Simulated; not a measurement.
Space group P6/mmm (No. 191). a = 5.054 Å, b = 5.054 Å, c = 4.082 Å, α = 90.00°, β = 90.00°, γ = 120.00°
```json
{"atom": "Y", "site": "1a", "symmetry": "6/mmm", "x": "0.0000", "y": "0.0000", "z": "0.0000"}
{"atom": "Cu", "site": "3g", "symmetry": "mmm", "x": "0.5000", "y": "0.0000", "z": "0.5000"}
{"atom": "Cu", "site": "2c", "symmetry": "-6m2", "x": "0.3333", "y": "0.6667", "z": "0.0000"}
```

Equation of state of this YCu5 structure (not necessarily the ground state), with shape and atoms relaxed at each volume where symmetry leaves them free. It has no gap at any of these volumes. Level of theory: DFT PBE, scalar-relativistic, plane waves, PAW.

Settings: cutoff 420 eV, Γ-centred mesh 9×9×10 on the computed 6-atom cell, Gaussian smearing of 0.10 eV; no spin polarisation.

| V (Å³/atom) | E − E(largest V) (meV/atom) | P (GPa) |
| --- | --- | --- |
| 13.240 | 51.07 | 18.78 |
| 13.691 | 6.82 | 12.81 |
| 14.143 | -22.02 | 7.79 |
| 14.594 | -37.88 | 3.56 |
| 15.045 | -42.80 | -0.01 |
| 15.497 | -38.44 | -3.03 |
| 15.948 | -26.31 | -5.57 |
| 16.550 | 0.00 | -8.35 |

Problem. Fit a third-order Birch–Murnaghan equation to E(V).

Solution. V0 = 15.05 Å³/atom, B0 = 109 GPa, B0' = 4.6.

Cost: 8 runs of about 6.8 core-minutes in all, on Intel Xeon 6975P-C (Granite Rapids) (shared hosts).